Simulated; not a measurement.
**SnAs: relativity, spin-orbit coupling and the nucleus**

What happens to SnAs at a fixed cell under these changes: no relativity; spin-orbit coupling on?

The COD entry's cell or inner coordinates are ideal or old and differ from later refinements, so a difference from it is no clean test against experiment.

Method: DFT, at the level named in each step.

### Step 1. The system as given

Symmetry: Fm-3m, No. 225, cubic system. Conventional cell: a = 5.681 Å, b = 5.681 Å, c = 5.681 Å, α = 90.00°, β = 90.00°, γ = 90.00°. Around Sn (site symmetry m-3m) lie 6 As at 2.84 Å. Around As (site symmetry m-3m) lie 6 Sn at 2.84 Å.

Coordinates:

```cif
data_structure
_symmetry_space_group_name_H-M 'Fm-3m'
_symmetry_Int_Tables_number 225
_cell_length_a 5.6810
_cell_length_b 5.6810
_cell_length_c 5.6810
_cell_angle_alpha 90.000
_cell_angle_beta 90.000
_cell_angle_gamma 90.000
_cell_volume 183.35
loop_
_atom_site_label
_atom_site_type_symbol
_atom_site_symmetry_multiplicity
_atom_site_Wyckoff_symbol
_atom_site_fract_x
_atom_site_fract_y
_atom_site_fract_z
_atom_site_occupancy
Sn1 Sn 4 a 0.00000 0.00000 0.00000 1
As1 As 4 b 0.50000 0.00000 0.00000 1
```

The file gives the conventional cell by its symmetry; the runs use the cell typed in the input.

The cell comes from a crystallographic database entry that wasn't checked; take it as a given geometry, which may be far from equilibrium.

Atoms are numbered in the order of the input: Sn1, As2.

### Step 2. No relativity, LAPW

The input, input.yaml:

```yaml
crystal:
  lattice:
    - [0.0, 2.8405, 2.8405]
    - [2.8405, 0.0, 2.8405]
    - [2.8405, 2.8405, 0.0]
  atoms:
    - { symbol: Sn, position: [0.0, 0.0, 0.0] }
    - { symbol: As, position: [0.5, 0.5, 0.5] }
kpoints:
  mp_grid: { grid: [11, 11, 11] }
  band_path:
    path:
      - [0.0, 0.0, 0.0]
      - [0.5, 0.0, 0.5]
      - [0.625, 0.25, 0.625]
      - [0.375, 0.375, 0.75]
      - [0.0, 0.0, 0.0]
      - [0.5, 0.5, 0.5]
      - [0.5, 0.25, 0.75]
      - [0.5, 0.0, 0.5]
    npoints: 5
scf:
  occupations: { method: fermi_dirac, width: 0.05 }
hamiltonian:
  xc: pbe
  pseudopotentials:
    kind: all_electron
    lapw: { basis_error: 0.0005 }
    relativity: none
output:
  forces: true
  stress: true
  eigenvalues: true
```

The log of the run, cut to the lines that bear on the results:

```text
LAPW: plane waves up to 8.037 Å⁻¹, error target 5.0e-4 eV per atom; As in spheres of 1.374 Å, 23 of its electrons in bands, Dirac shells []; Sn in spheres of 1.467 Å, 22 of its electrons in bands, Dirac shells []
[...]
Pseudopotentials: kind: all_electron
Pseudopotential: Sn, LAPW, valence charge 22, Schrödinger's equation, point nucleus
Pseudopotential: As, LAPW, valence charge 23, Schrödinger's equation, point nucleus
Functional definition: PBE
[...]
Crystal: 2 atoms, lattice volume = 45.837 Å³
Basis set: ecut = 246.11447537939014 eV, 411 PW (Γ), exchange–correlation at level 2
Bands: 27, of which v1, the nominal top of the filled ones, is band 23 counted from 1 (22 counted from 0)
Symmetry: 48 space group operations
Space group: Fm-3m (ITA 225), of the structure as read, at distance tolerance 3.6e-5 Å
k-points: 56 of 1331
[...]
SCF iter   1: F=—  HF=-224783.737784 eV  |F-HF|=—  |Δ(HF+E_count)|=         —  Δρ=2.15e-2  dr2=3.76e-1  ethr=8.34e-4  ⟨swp⟩=2.2  Hψ=9625  notcnv=0
[...]
SCF iter  10: F=-224783.628089 eV  HF=-224783.628089 eV  |F-HF|=3.78e-10  |Δ(HF+E_count)|=   3.29e-9  Δρ=2.53e-6  dr2=3.08e-9  ethr=2.43e-10  ⟨swp⟩=2.0  Hψ=4406  notcnv=0
[...]
NSCF: frozen V_eff on 36 k-points
SCF converged after 10 iterations
Free energy (F): -224783.628089 eV
[...]
E sigma→0 (E₀):  -224783.625910 eV
Entropy (-TS):   -0.004358 eV (-2.179 meV/atom)
Fermi energy:    14.010167 eV
[...]
--- Forces (eV/Å), atoms counted from 1 ---
  atom   1  Sn    -0.00000000    -0.00000000     0.00000000
  atom   2  As    -0.00000000     0.00000000     0.00000000
[...]
--- Stress (GPa, compression-positive) ---
        5.132015      -0.000000      -0.000000
       -0.000000       5.132015      -0.000000
       -0.000000      -0.000000       5.132015
  P = ⅓ Tr σ = 5.1320 GPa (51.320 kbar)
--- Band table (eV; the first three rows and the last of 56) ---
[...]
```

Run time: 17 s. Hardware: 1 thread, shared host.

In short: pressure 5.13 GPa; no gap.

### Step 3. Spin-orbit coupling on, LAPW

input.yaml, as its differences from that of step 2:

```diff
@@ -25,6 +25,3 @@
   xc: pbe
-  pseudopotentials:
-    kind: all_electron
-    lapw: { basis_error: 0.0005 }
-    relativity: none
+  pseudopotentials: { kind: all_electron, lapw: { basis_error: 0.0005 } }
 output:
@@ -33 +30,4 @@
   eigenvalues: true
+magnetization:
+  noncollinear: true
+  spin_orbit: true
```

The log of the run, cut to the lines that bear on the results:

```text
LAPW: plane waves up to 8.046 Å⁻¹, error target 5.0e-4 eV per atom; Dirac's equation on spinors; As in spheres of 1.374 Å, 23 of its electrons in bands; Sn in spheres of 1.467 Å, 22 of its electrons in bands
[...]
[... 1 set-up line as earlier in the session ...]
Pseudopotential: Sn, LAPW, valence charge 22, Dirac's equation, gaussian nucleus
Pseudopotential: As, LAPW, valence charge 23, Dirac's equation, gaussian nucleus
[... 1 set-up line as earlier in the session ...]
[...]
non-collinear run that drives no moment, with spin-orbit: no starting moment large enough to seed its density (crystal.atoms[].spin), no starting occupations that ask for one, no magnetisation constraint and no magnetic field, so the semilocal B_xc is pinned to zero
Crystal: 2 atoms, lattice volume = 45.837 Å³
Basis set: ecut = 246.6459034189426 eV, 411 PW (Γ), exchange–correlation at level 2
[...]
NSCF: frozen V_eff on 36 k-points
SCF converged after 10 iterations
Magnetization: |M| = 0.0000 μB,  M = (+0.0000, +0.0000, +0.0000) μB
Absolute magnetization: 0.0000 μB (∫|m|)
  site 0: m = (+0.0000, +0.0000, +0.0000) μB, |m| = 0.0000 μB  (R = 1.47 Å)
  site 1: m = (+0.0000, +0.0000, +0.0000) μB, |m| = 0.0000 μB  (R = 1.37 Å)
Free energy (F): -229665.912164 eV
[...]
E sigma→0 (E₀):  -229665.910061 eV
Entropy (-TS):   -0.004205 eV (-2.103 meV/atom)
Fermi energy:    13.580322 eV
[...]
--- Forces (eV/Å), atoms counted from 1 ---
  atom   1  Sn     0.00000000    -0.00000000     0.00000000
  atom   2  As    -0.00000000    -0.00000000     0.00000000
[...]
--- Stress (GPa, compression-positive) ---
        4.739624      -0.000000      -0.000000
       -0.000000       4.739624      -0.000000
       -0.000000      -0.000000       4.739624
  P = ⅓ Tr σ = 4.7396 GPa (47.396 kbar)
--- Band table (eV; the first three rows and the last of 56) ---
[...]
```

Wall time 2.3 min (1 thread, shared host).

Result: pressure 4.74 GPa; no gap.

Levels at the path's labelled points, in eV from the Fermi level:

```
point  band 43  band 44  band 45  band 46  band 47  band 48  band 49
    Γ    -1.06    -1.06    -1.06    -1.06     4.99     4.99     5.77
    X    -3.61    -3.61    -3.34    -3.34     2.62     2.62     7.34
    U    -2.84    -2.84    -1.88    -1.88     4.47     4.47     5.04
    K    -2.84    -2.84    -1.88    -1.88     4.47     4.47     5.04
    Γ    -1.06    -1.06    -1.06    -1.06     4.99     4.99     5.77
    L    -0.63    -0.63     0.72     0.72     1.20     1.20     1.49
    W    -5.01    -5.01     0.87     0.87     2.14     2.14     5.90
    X    -3.61    -3.61    -3.34    -3.34     2.62     2.62     7.34
```

### Step 4. Spin-orbit coupling on, PAW

input.yaml, as its differences from that of step 3:

```diff
@@ -25,3 +25,3 @@
   xc: pbe
-  pseudopotentials: { kind: all_electron, lapw: { basis_error: 0.0005 } }
+  pseudopotentials: { kind: paw_fr }
 output:
@@ -30,2 +30,3 @@
   eigenvalues: true
+  efg: { contact_densities: true }
 magnetization:
```

The log of the run, cut to the lines that bear on the results:

```text
[...]
Pseudopotentials: kind: paw_fr
Pseudopotential: Sn, paw_fr, valence charge 14, recommended cutoff 420 eV (normal)#standard-fr
Pseudopotential: As, paw_fr, valence charge 15, recommended cutoff 420 eV (normal)#standard-fr
[... 1 set-up line as earlier in the session ...]
[...]
non-collinear run that drives no moment, with spin-orbit: no starting moment large enough to seed its density (crystal.atoms[].spin), no starting occupations that ask for one, no magnetisation constraint and no magnetic field, so the semilocal B_xc is pinned to zero
Crystal: 2 atoms, lattice volume = 45.837 Å³
Basis set: ecut = 420 eV, 893 PW (Γ), exchange–correlation on 54×54×54 points (8 copies of the dense FFT grid, shifted against one another)
Bands: 38, of which v1, the nominal top of the filled ones, is band 29 counted from 1 (28 counted from 0)
Symmetry: 48 space group operations + 48 with time reversal
[...]
Free energy (F): -10882.699047 eV
[...]
E sigma→0 (E₀):  -10882.696944 eV
Entropy (-TS):   -0.004205 eV (-2.102 meV/atom)
Fermi energy:    11.531256 eV
[...]
--- Forces (eV/Å), atoms counted from 1 ---
  atom   1  Sn     0.00000000    -0.00000000     0.00000000
  atom   2  As     0.00000000    -0.00000000    -0.00000000
[...]
--- Stress (GPa, compression-positive) ---
        4.743605       0.000000      -0.000000
        0.000000       4.743605       0.000000
       -0.000000       0.000000       4.743605
  P = ⅓ Tr σ = 4.7436 GPa (47.436 kbar)
--- PAW observables at the nuclei: V_zz in 10²¹ V/m², potentials from the cell's mean, atoms counted from 1 ---
  atom   1  Sn V_zz =    -0.000000   η = 0.0000   by run symmetry: forbidden
            electrostatic potential = -8180.612454 V   contact ρ = 1239716.529352 e/Å³
  atom   2  As V_zz =    -0.000000   η = 0.0000   by run symmetry: forbidden
            electrostatic potential = -4518.936581 V   contact ρ = 235703.040933 e/Å³
--- Band table (eV; the first three rows and the last of 56) ---
[...]
```

Wall time 22 s (1 thread, shared host).

This run gives: pressure 4.74 GPa; no gap.

### Step 5. Side by side

```
                         run  pressure (GPa)  SCF cycles, all passes     time
         no relativity, LAPW            5.13                      10     17 s
spin-orbit coupling on, LAPW            4.74                      10  2.3 min
 spin-orbit coupling on, PAW            4.74                       8     22 s
```

### Step 6. Summary of results

| quantity | value |
| --- | --- |
| pressure, no relativity, LAPW | 5.13 GPa |
| pressure, spin-orbit coupling on, LAPW | 4.74 GPa |

**Reading.** Going from no relativity to the run with spin-orbit coupling (scalar and spin-orbit effects together) moves the pressure by -0.39 GPa; the heaviest element has Z = 50. With spin-orbit coupling: in pressure, PAW differs from LAPW by less than 0.01 GPa.
